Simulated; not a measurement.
An input (plane waves, PAW) for MoSi₂ that has something wrong with it:

```yaml
crystal:
  lattice:
    - [-1.6010447289, 1.6010447289, 3.9083925469]
    - [1.6010447289, -1.6010447289, 3.9083925469]
    - [1.6010447289, 1.6010447289, -3.9083925469]
  atoms:
    - { symbol: Si, position: [0.3352808695, 0.3352808695, 0.0], spin: 2.0 }
    - { symbol: Si, position: [0.6647191305, 0.6647191305, 0.0] }
    - { symbol: Mo, position: [0.0, 0.0, 0.0] }
basis:
  ecutwfc: 500
  ecutrho_ratio: 4
kpoints:
  mp_grid: { grid: [14, 14, 14] }
hamiltonian:
  xc: r2scan
scf:
  occupations: { method: gaussian, width: 0.05 }
  max_iter: 60
output:
  forces: true
  stress: true
```

Launched as:
```sh
dft run input.yaml --threads 4 --pin off --max-ram 7168MiB --backend cpu --events-out ev --progress --plain --runs-dir out
```

Problem. What is wrong with it?

Solution. A moment without spin polarisation. Against the sound input: crystal.atoms[0].spin: 2.0 (the cap on iterations is only a precaution).

What the program printed:

```
Error: inconsistent input (magnetization.spin_polarized): false but per-atom `spin:`, `per_species`, `initial_magnetization`, `magnetic_field`, or `spin_locking` is set
```

The input was refused before any iteration. It ran for 0.02 s on 4 threads of Arm Neoverse V2 (shared host), peak memory 0.03 GiB. The run before the change (r²SCAN, 500 eV, 14×14×14 mesh) gave:

| run | P (GPa) | gap on the mesh (eV) | cell moment (μB) | largest force component (eV/Å) |
| --- | --- | --- | --- | --- |
| sound | 0.0 | metal | – | 0.002 |

The chain of runs began from a cell as deposited in COD, expanded in volume.
